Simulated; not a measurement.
# HfGe2: one candidate structure, part 2 of 2

Aim: relax HfGe2 from this start, structure reported for this formula (Cmcm, No. 63), and see where it ends.

DFT PBE, scalar-relativistic, plane waves, PAW. Earlier steps stand in the parts before.

### 4 Changing settings: occupations.method fermi_dirac, occupations.width 0.001, eigensolver.kind davidson

Contents of input.yaml:

```yaml
crystal:
  lattice:
    - [1.9178886541, -7.4892129741, 0.0]
    - [1.9178886541, 7.4892129741, 0.0]
    - [0.0, 0.0, 3.7916187052]
  atoms:
    - { symbol: Hf, position: [0.8951779238, 0.1048220762, 0.75] }
    - { symbol: Hf, position: [0.1048220762, 0.8951779238, 0.25] }
    - { symbol: Ge, position: [0.2502300807, 0.7497699193, 0.75] }
    - { symbol: Ge, position: [0.7497699193, 0.2502300807, 0.25] }
    - { symbol: Ge, position: [0.561120207, 0.438879793, 0.75] }
    - { symbol: Ge, position: [0.438879793, 0.561120207, 0.25] }
basis:
  ecutwfc: 420
kpoints:
  mp_grid: { grid: [10, 10, 10] }
hamiltonian:
  xc: pbe
scf:
  occupations: { method: fermi_dirac, width: 0.001 }
  eigensolver: { kind: davidson }
output:
  forces: true
  eigenvalues: true
  stress: true
```

The run is started by

```bash
$ dft run input.yaml --threads 1 --pin off --max-ram 2560MiB --backend cpu --events-out ev --progress --plain --runs-dir out
```

The log of the run, cut to the lines that bear on the results:

```text
Warning: RAYON_NUM_THREADS=1 ignored (pool sized by the plan → 1); use --threads N
[...]
Pseudopotentials: kind: paw
Pseudopotential: Hf, paw, valence charge 26, recommended cutoff 420 eV (normal), Hf.paw
Pseudopotential: Ge, paw, valence charge 14, recommended cutoff 420 eV (normal), Ge.paw
Functional definition: PBE
[...]
Crystal: 6 atoms, lattice volume = 108.922 Å³
Basis set: ecut = 420 eV, 2111 PW (Γ), FFT grids on a1+a2, a2, a3, exchange–correlation on 54×108×54 points (8 copies of the dense FFT grid, shifted against one another)
Bands: 65, of which v1, the nominal top of the filled ones, is band 54 counted from 1 (53 counted from 0)
Symmetry: 8 space group operations
Space group: Cmcm (ITA 63), of the structure as read, at distance tolerance 4.8e-5 Å
k-points: 186 of 1000
[...]
SCF converged after 7 iterations
Free energy (F): -48625.458093 eV
[...]
E sigma→0 (E₀):  -48625.458084 eV
Entropy (-TS):   -0.000018 eV (-0.003 meV/atom)
Fermi energy:    16.380092 eV
[...]
--- Forces (eV/Å), atoms counted from 1 ---
  atom   1  Hf     0.00000000    -0.02650586     0.00000000
  atom   2  Hf     0.00000000     0.02650586     0.00000000
  atom   3  Ge     0.00000000    -0.01078050     0.00000000
  atom   4  Ge     0.00000000     0.01078050     0.00000000
  atom   5  Ge     0.00000000    -0.00762434     0.00000000
  atom   6  Ge     0.00000000     0.00762434     0.00000000
[...]
--- Stress (GPa, compression-positive) ---
        0.052577       0.000000       0.000000
        0.000000       0.050619       0.000000
        0.000000       0.000000      -0.050871
  P = ⅓ Tr σ = 0.0174 GPa (0.174 kbar)
--- Band table (eV; the first three rows and the last of 186) ---
[...]
```

It took 3.6 min on 1 thread of AMD EPYC 7R43 (Zen 3), shared host; peak memory 0.94 GiB.

| run | ending | energy change | pressure (GPa) | gap (eV) | force (eV/Å) | cycles | time |
| --- | --- | --- | --- | --- | --- | --- | --- |
| step 3 | converged | 0 | 0.0 | 0.00 | 0.00 | - | 10 min |
| variant | converged | +0.1 meV/atom (σ→0) | 0.0 | 0.00 | 0.03 | 7 | 3.6 min |

Changing the smearing and solver moves the energy by +0.1 meV/atom (σ→0 values), and the largest force goes from 0.00 to 0.03 eV/Å.

### 5 Results

This closing draws on all 2 parts. Changes of volume or cell count from the first structure of part 1.

Formation energies count from the elements, computed with the same settings in runs not shown here.

| quantity | value |
| --- | --- |
| cell (conventional) | a = 3.836 Å, b = 14.978 Å, c = 3.792 Å, α = 90.00°, β = 90.00°, γ = 90.00° |
| space group | Cmcm (No. 63) |
| volume | 18.15 Å³/atom |
| gap on the mesh | none (metal) |
| formation energy from the elements | -0.469 eV/atom |

The space group stayed Cmcm, and from the first guess the volume went from 18.03 to 18.15 Å³/atom. With -0.47 eV/atom it lies under the elements, which doesn't yet make it stable against other compounds of them. Spin-orbit coupling is left out for Hf.
